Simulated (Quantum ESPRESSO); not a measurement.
**SiC (F-43m): phonons against volume**

Which modes of SiC drive its thermal expansion?

Main program and level: Quantum ESPRESSO 7.5; DFT PBE, scalar-relativistic, plane waves, GBRV ultrasoft pseudopotentials.

**Measured values to reproduce.**

“On melting of silicon carbide under pressure” (2012, arxiv:1210.3244) quotes from earlier work for SiC, 3C polytype (zincblende) (single crystals from silicon oxide and carbon black reaction at 2800 K, annealed in air): lattice constant a (a of cubic 3C-SiC starting crystals) 4.357 Å [Starting-material characterisation; no method, uncertainty or temperature given].

“Non-Destructive Mechanical Characterization of Sic Fibers by Raman Spectroscopy” (2007, arxiv:cond-mat/0701342) reports for SiC, beta-SiC (3C, zinc blende), by micro-Raman backscattering, 514.5 nm (near-stoichiometric polycrystalline SiC fibers (Hi-S, SA, Sylramic; C/Si below 1.1), cross sections, 300 K): Raman mode (TO at Gamma (degenerate TO1/TO2), approximate peak position) about 796 cm⁻¹ [polymer-derived SiC fibers with excess carbon and stacking disorder; satellite line near …].

For SiC, 3C (zinc blende) (high-purity CVD 3C-SiC wafer, 292 K), “Optical properties of silicon carbide for astrophysical applications I. New laboratory infrared reflectance spectra and optical constants” (2008, arxiv:0803.1210) gives, by FTIR reflectance, classical dispersion analysis: infrared mode (TO at Gamma) about 797.5 cm⁻¹ [TO position from reflectance band and dispersion fit; imperfect surface polish].

### Step 1. The starting structure

It takes space group F-43m (No. 216, cubic). The conventional cell has a = 4.358 Å, b = 4.358 Å, c = 4.358 Å, α = 90.00°, β = 90.00°, γ = 90.00°. Si has 4 C at 1.89 Å nearest. Nearest to C lie 4 Si at 1.89 Å. Farther neighbours are not listed.

### Step 2. Probe on a coarse mesh

Before spending time, one coarse run tells the gap and the pressure of the starting cell.

Contents of probe.in:

```
&control
   calculation = 'scf'
   prefix = 'x'
   outdir = './tmp'
   pseudo_dir = './pseudo'
   tprnfor = .true.
   tstress = .true.
   verbosity = 'high'
/
&system
   ibrav = 0
   nat = 2
   ntyp = 2
   ecutwfc = 45.0
   ecutrho = 270.0
   occupations = 'smearing'
   smearing = 'gaussian'
   degauss = 0.01
/
&electrons
   conv_thr = 1.0d-07
   mixing_beta = 0.7
   electron_maxstep = 100
/
ATOMIC_SPECIES
 Si     28.0850  Si.upf
 C      12.0110  C.upf
CELL_PARAMETERS angstrom
     0.000000000    2.179000000    2.179000000
     2.179000000    0.000000000    2.179000000
     2.179000000    2.179000000    0.000000000
ATOMIC_POSITIONS crystal
 Si     0.000000000   0.000000000   0.000000000
 C      0.250000000   0.250000000   0.250000000
K_POINTS automatic
 8 8 8 0 0 0
```

Run with:

```console
> OMP_NUM_THREADS=1 mpirun -n 4 pw.x -nk 4 -in probe.in > probe.out
```

Output:

```text
Program PWSCF v.7.5

     This program is part of the open-source Quantum ESPRESSO suite
     for quantum simulation of materials; please cite
         "P. Giannozzi et al., J. Phys.:Condens. Matter 21 395502 (2009);
         "P. Giannozzi et al., J. Phys.:Condens. Matter 29 465901 (2017);
         "P. Giannozzi et al., J. Chem. Phys. 152 154105 (2020);
     in publications or presentations arising from this work. More details at

     Message from routine setup:
     using ibrav=0 with symmetry is DISCOURAGED, use correct ibrav instead

     G-vector sticks info
     --------------------
     sticks:   dense  smooth     PW     G-vecs:    dense   smooth      PW
     Sum         637     421    139                10417     5769    1067

     Using Slab Decomposition

     bravais-lattice index     =            0
     lattice parameter (alat)  =       5.8233  a.u.
     unit-cell volume          =     139.6363 (a.u.)^3
     number of atoms/cell      =            2
     number of atomic types    =            2
     number of electrons       =         8.00
     number of Kohn-Sham states=            8
     kinetic-energy cutoff     =      45.0000  Ry
     charge density cutoff     =     270.0000  Ry
     scf convergence threshold =      1.0E-07
     mixing beta               =       0.7000
     number of iterations used =            8  plain     mixing
     Exchange-correlation= SLA  PW   PBE  PBE
                           (   1   4   3   4   0   0   0)

     celldm(1)=   5.823326  celldm(2)=   0.000000  celldm(3)=   0.000000
     celldm(4)=   0.000000  celldm(5)=   0.000000  celldm(6)=   0.000000

     crystal axes: (cart. coord. in units of alat)
               a(1) = (   0.000000   0.707107   0.707107 )
               a(2) = (   0.707107   0.000000   0.707107 )
               a(3) = (   0.707107   0.707107   0.000000 )

     reciprocal axes: (cart. coord. in units 2 pi/alat)
               b(1) = ( -0.707107  0.707107  0.707107 )
               b(2) = (  0.707107 -0.707107  0.707107 )
               b(3) = (  0.707107  0.707107 -0.707107 )

     PseudoPot. # 1 for Si read from file:
     ./pseudo/Si.upf
     Pseudo is Ultrasoft + core correction, Zval =  4.0
     Using radial grid of  899 points,  6 beta functions with:
                l(1) =   0
                l(2) =   0
                l(3) =   1
                l(4) =   1
                l(5) =   2
                l(6) =   2
     Q(r) pseudized with  8 coefficients,  rinner =    0.900   0.900   0.900
                                                       0.900   0.900

     PseudoPot. # 2 for C  read from file:
     ./pseudo/C.upf
     Pseudo is Ultrasoft + core correction, Zval =  4.0
     Using radial grid of  721 points,  4 beta functions with:
                l(1) =   0
                l(2) =   0
                l(3) =   1
                l(4) =   1
     Q(r) pseudized with  8 coefficients,  rinner =    1.100   1.100   1.100

     atomic species   valence    mass     pseudopotential
     Si                4.00    28.08500     Si( 1.00)
     C                 4.00    12.01100     C ( 1.00)

     24 Sym. Ops. (no inversion) found

                                    s                        frac. trans.

      isym =  1     identity

 cryst.   s( 1) = (     1          0          0      )
                  (     0          1          0      )
                  (     0          0          1      )

 cart.    s( 1) = (  1.0000000 -0.0000000  0.0000000 )
                  ( -0.0000000  1.0000000  0.0000000 )
                  ( -0.0000000  0.0000000  1.0000000 )

      isym =  2     180 deg rotation - cart. axis [0,0,1]

 cryst.   s( 2) = (     0          1         -1      )
                  (     1          0         -1      )
                  (     0          0         -1      )

 cart.    s( 2) = ( -1.0000000  0.0000000  0.0000000 )
                  (  0.0000000 -1.0000000  0.0000000 )
                  (  0.0000000 -0.0000000  1.0000000 )

      isym =  3     180 deg rotation - cart. axis [0,1,0]

 cryst.   s( 3) = (     0         -1          1      )
                  (     0         -1          0      )
                  (     1         -1          0      )

 cart.    s( 3) = ( -1.0000000 -0.0000000 -0.0000000 )
                  (  0.0000000  1.0000000 -0.0000000 )
                  (  0.0000000  0.0000000 -1.0000000 )

      isym =  4     180 deg rotation - cart. axis [1,0,0]

 cryst.   s( 4) = (    -1          0          0      )
                  (    -1          0          1      )
                  (    -1          1          0      )

 cart.    s( 4) = (  1.0000000  0.0000000 -0.0000000 )
                  ( -0.0000000 -1.0000000 -0.0000000 )
                  ( -0.0000000 -0.0000000 -1.0000000 )

      isym =  5     120 deg rotation - cart. axis [-1,-1,-1]

 cryst.   s( 5) = (     0          0          1      )
[...]
cart.    s( 5) = (  0.0000000  1.0000000 -0.0000000 )
[...]
isym =  6     120 deg rotation - cart. axis [-1,1,1]

 cryst.   s( 6) = (     1         -1          0      )
[...]
cart.    s( 6) = ( -0.0000000 -1.0000000 -0.0000000 )
[...]
isym =  7     120 deg rotation - cart. axis [1,1,-1]

 cryst.   s( 7) = (    -1          1          0      )
[...]
cart.    s( 7) = ( -0.0000000  1.0000000  0.0000000 )
[...]
isym =  8     120 deg rotation - cart. axis [1,-1,1]

 cryst.   s( 8) = (     0          0         -1      )
[...]
cart.    s( 8) = (  0.0000000 -1.0000000  0.0000000 )
[...]
isym =  9     120 deg rotation - cart. axis [1,1,1]

 cryst.   s( 9) = (     0          1          0      )
[...]
cart.    s( 9) = ( -0.0000000  0.0000000  1.0000000 )
[...]
isym = 10     120 deg rotation - cart. axis [-1,1,-1]

 cryst.   s(10) = (    -1          0          1      )
[...]
cart.    s(10) = (  0.0000000 -0.0000000  1.0000000 )
[...]
isym = 11     120 deg rotation - cart. axis [1,-1,-1]

 cryst.   s(11) = (     1          0         -1      )
[...]
cart.    s(11) = (  0.0000000  0.0000000 -1.0000000 )
[...]
isym = 12     120 deg rotation - cart. axis [-1,-1,1]

 cryst.   s(12) = (     0         -1          0      )
[...]
cart.    s(12) = ( -0.0000000 -0.0000000 -1.0000000 )
[...]
isym = 13     inv. 180 deg rotation - cart. axis [1,1,0]

[...]
k = 0.3536 0.1768-0.1768 (   703 PWs)   bands (ev):

    -3.6170   3.4508   7.8708   7.9228  14.8610  17.0580  18.2622  18.9091

     occupation numbers
     1.0000   1.0000   1.0000   1.0000   0.0000   0.0000   0.0000   0.0000

          k =-0.2652-0.4419 0.4419 (   712 PWs)   bands (ev):

[...]
occupation numbers
[...]
k =-0.1768-0.3536 0.3536 (   714 PWs)   bands (ev):

[...]
occupation numbers
[...]
k =-0.0884-0.2652 0.2652 (   720 PWs)   bands (ev):

[...]
occupation numbers
[...]
k = 0.0000-0.1768 0.1768 (   706 PWs)   bands (ev):

[...]
occupation numbers
[...]
k = 0.3536 0.0000 0.0000 (   713 PWs)   bands (ev):

[...]
occupation numbers
[...]
k = 0.4419 0.0884-0.0884 (   710 PWs)   bands (ev):

[...]
occupation numbers
[...]
k =-0.1768-0.5303 0.5303 (   711 PWs)   bands (ev):

[...]
occupation numbers
[...]
k =-0.0884-0.4419 0.4419 (   710 PWs)   bands (ev):

[...]
occupation numbers
[...]
k = 0.0000-0.3536 0.3536 (   708 PWs)   bands (ev):

[...]
k = 0.5303-0.0000 0.0000 (   709 PWs)   bands (ev):

[...]
k =-0.0884-0.6187 0.6187 (   714 PWs)   bands (ev):

[...]
k = 0.0000-0.5303 0.5303 (   718 PWs)   bands (ev):

[...]
k =-0.7071 0.0000 0.0000 (   724 PWs)   bands (ev):

[...]
k = 0.3536 0.1768 0.0000 (   708 PWs)   bands (ev):

[...]
occupation numbers
[...]
k =-0.2652-0.4419 0.6187 (   712 PWs)   bands (ev):

[...]
occupation numbers
[...]
k =-0.1768-0.3536 0.5303 (   714 PWs)   bands (ev):

[...]
occupation numbers
[...]
k =-0.1768-0.5303 0.7071 (   712 PWs)   bands (ev):

[...]
occupation numbers
[...]
k =-0.0884-0.4419 0.6187 (   713 PWs)   bands (ev):

    -1.1267   2.3278   4.4661   6.0639  13.8011  17.5503  19.2918  21.6494

     occupation numbers
     1.0000   1.0000   1.0000   1.0000   0.0000   0.0000   0.0000   0.0000

          k = 0.0000-0.3536 0.5303 (   712 PWs)   bands (ev):

    -1.4818   2.6296   4.2005   6.6293  14.4949  17.8339  19.2454  20.9392

     occupation numbers
     1.0000   1.0000   1.0000   1.0000   0.0000   0.0000   0.0000   0.0000

          k =-0.7071 0.1768-0.0000 (   714 PWs)   bands (ev):

    -0.8057   1.9705   5.3910   5.4149  12.5234  15.4695  21.4102  22.7672

     occupation numbers
     1.0000   1.0000   1.0000   1.0000   0.0000   0.0000   0.0000   0.0000

          k =-0.7071 0.3536 0.0000 (   724 PWs)   bands (ev):

    -0.6843   2.4370   4.4714   4.7725  14.6705  18.9105  18.9117  19.2327

     occupation numbers
     1.0000   1.0000   1.0000   1.0000   0.0000   0.0000   0.0000   0.0000

     the Fermi energy is    10.2788 ev

!    total energy              =     -21.11717185 Ry
     estimated scf accuracy    <       0.00000008 Ry
     smearing contrib. (-TS)   =      -0.00000000 Ry
     internal energy E=F+TS    =     -21.11717185 Ry

     The total energy is F=E-TS. E is the sum of the following terms:
     one-electron contribution =       5.59972822 Ry
     hartree contribution      =       2.33518668 Ry
     xc contribution           =      -8.12086498 Ry
     ewald contribution        =     -20.93122177 Ry

     convergence has been achieved in   6 iterations

     Forces acting on atoms (cartesian axes, Ry/au):

     atom    1 type  1   force =     0.00000000    0.00000000    0.00000000
     atom    2 type  2   force =     0.00000000    0.00000000    0.00000000
     The non-local contrib.  to forces
     atom    1 type  1   force =     0.00000000    0.00000000    0.00000000
     atom    2 type  2   force =     0.00000000   -0.00000000    0.00000000
     The ionic contribution  to forces
     atom    1 type  1   force =    -0.00000000   -0.00000000   -0.00000000
     atom    2 type  2   force =     0.00000000    0.00000000    0.00000000
     The local contribution  to forces
     atom    1 type  1   force =     0.00000000    0.00000000   -0.00000000
     atom    2 type  2   force =     0.00000000    0.00000000    0.00000000
     The core correction contribution to forces
     atom    1 type  1   force =     0.00000000    0.00000000   -0.00000000
     atom    2 type  2   force =    -0.00000000   -0.00000000   -0.00000000
     The Hubbard contrib.    to forces
     atom    1 type  1   force =     0.00000000    0.00000000    0.00000000
     atom    2 type  2   force =     0.00000000    0.00000000    0.00000000
     The SCF correction term to forces
     atom    1 type  1   force =     0.00000000   -0.00000000   -0.00000000
     atom    2 type  2   force =     0.00000000    0.00000000   -0.00000000

     Total force =     0.000000     Total SCF correction =     0.000000

     Computing stress (Cartesian axis) and pressure

          total   stress  (Ry/bohr**3)                   (kbar)     P=       30.44
   0.00020693  -0.00000000  -0.00000000           30.44       -0.00       -0.00
  -0.00000000   0.00020693   0.00000000           -0.00       30.44        0.00
  -0.00000000   0.00000000   0.00020693           -0.00        0.00       30.44

     kinetic stress (kbar)   6966.31     -0.00      0.00
                               -0.00   6966.31      0.00
                                0.00      0.00   6966.31

     local   stress (kbar)   -979.14      0.00      0.00
                                0.00   -979.14      0.00
                                0.00      0.00   -979.14

     nonloc. stress (kbar)   2769.69      0.00      0.00
                               -0.00   2769.69     -0.00
                                0.00     -0.00   2769.69

     hartree stress (kbar)    820.03     -0.00      0.00
                               -0.00    820.03      0.00
                                0.00      0.00    820.03

     exc-cor stress (kbar)   -123.39      0.00     -0.00
                                0.00   -123.39     -0.00
                               -0.00     -0.00   -123.39

     corecor stress (kbar)  -2072.80     -0.00      0.00
                               -0.00  -2072.80      0.00
                                0.00      0.00  -2072.80

     ewald   stress (kbar)  -7350.26      0.00      0.00
                                0.00  -7350.26      0.00
                                0.00      0.00  -7350.26

     hubbard stress (kbar)      0.00      0.00      0.00
                                0.00      0.00      0.00
                                0.00      0.00      0.00

     DFT-D   stress (kbar)      0.00      0.00      0.00
[...]
XDM     stress (kbar)      0.00      0.00      0.00
[...]
dft-nl  stress (kbar)      0.00      0.00      0.00
                                0.00      0.00      0.00
                                0.00      0.00      0.00

     TS-vdW  stress (kbar)      0.00      0.00      0.00
                                0.00      0.00      0.00
                                0.00      0.00      0.00

     MDB     stress (kbar)      0.00      0.00      0.00
                                0.00      0.00      0.00
                                0.00      0.00      0.00

     3D-RISM stress (kbar)      0.00      0.00      0.00
                                0.00      0.00      0.00
                                0.00      0.00      0.00

     Writing all to output data dir ./tmp/x.save/ :
     XML data file, charge density, pseudopotentials, collected wavefunctions

   JOB DONE.
```

Run time: 1.7 s. Hardware: 4 MPI ranks of Arm Neoverse V1, shared host.

Numbers from this step:

```
volume per atom   : 10.35 Å³
pressure          : 3.044 GPa
gap on the k-mesh : 1.369 eV
```

The start is under 3.0 GPa at this level and looks like an insulator or semiconductor on this mesh.

(Continued in part 2 of 9.)

[Logs are printed without paths, hosts, clocks, repeated set-up lines and the standing remarks that a program may print on its own settings, such as how far it seeks lower states.]

[Hosts, paths, dates, database ids (printed as entryN), source tags and the programs' standing remarks are cut or masked in the printed files.]

[A step with changed settings may run another functional than the one named; its input shows which.]

[Of the runs on displaced cells, only some may be shown.]
